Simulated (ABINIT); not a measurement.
Runs of ABINIT 10.8.3 (patched build) on AlAs. Symmetry: F-43m, No. 216, cubic system. The conventional cell has a = 5.661 Å, b = 5.661 Å, c = 5.661 Å, α = 90.00°, β = 90.00°, γ = 90.00°. As (site symmetry -43m) has 4 Al at 2.45 Å as nearest neighbours. Al (site symmetry -43m) has 4 As at 2.45 Å as nearest neighbours. 

```csv
task,level,potentials or basis,spin,cell,k mesh,cutoff (eV),fine-grid cutoff,mesh quality,gap on the mesh (eV),pressure (GPa)
single point,PBEsol,JTH PAW PBE v2.0,off,as given,5 × 5 × 5,544,1088.46 eV,not flagged,1.53,(b)
band structure,LDA,JTH PAW LDA v2.0 sp,"SOC, no magnetisation",as given,8 × 8 × 8,544,1088.46 eV,not flagged,1.24,-1.1
single point,PBE,JTH PAW PBE v2.0,off,as given,3 × 3 × 3,544,1088.46 eV,coarse,1.93,3.7
band structure,BLYP,JTH PAW PBE v2.0 sp,off,as given,8 × 8 × 8,544,1088.46 eV,not flagged,1.70,(a)
single point,r2SCAN,JTH PAW PBE v2.0,off,as given,5 × 5 × 5,653,1251.72 eV,not flagged,2.01,0.6
band structure,PBE,JTH PAW PBE v2.0,off,as given,8 × 8 × 8,544,1088.46 eV,not flagged,1.44,2.6
single point,PBE,JTH PAW PBE v2.0,off,"atoms moved at random, drawn with an rms of 0.05 Å",8 × 8 × 8,408,816.342 eV,not flagged,1.27,2.7
```

Alike in all rows: smearing fermi-dirac 0.05 eV.

**Question.** Estimate the missing entries.

**Answer.** (a) 5.1; (b) 0.7.

Caveats: some runs use coarse meshes; the PAW data sets were made with another functional, which shifts forces and pressure a little (some runs); an odd mesh through Γ misses points on the zone boundary, where band edges often lie (some runs); this set keeps more shells in the core, which shifts pressures and gaps (some runs).

A k mesh can miss the band edges, and rows without SOC leave out spin-orbit coupling on As.

The runs don't all hold the same shells in valence.

Wall time of the runs with 2 atoms in the input: PBEsol single point, 15 s; BLYP band structure, 34 s; r2SCAN single point, 46 s; PBE band structure, 68 s; PBE single point (2 runs), 6.8 s to 2.9 min each; LDA band structure with spin-orbit coupling, 3.2 min. They ran on one thread of Intel Xeon Platinum 8259CL (Skylake/Cascade Lake). Launch command: `abinit run.abi > log 2>&1`. Each time covers all that its run computed. The hosts were shared with other jobs, which can slow a run.
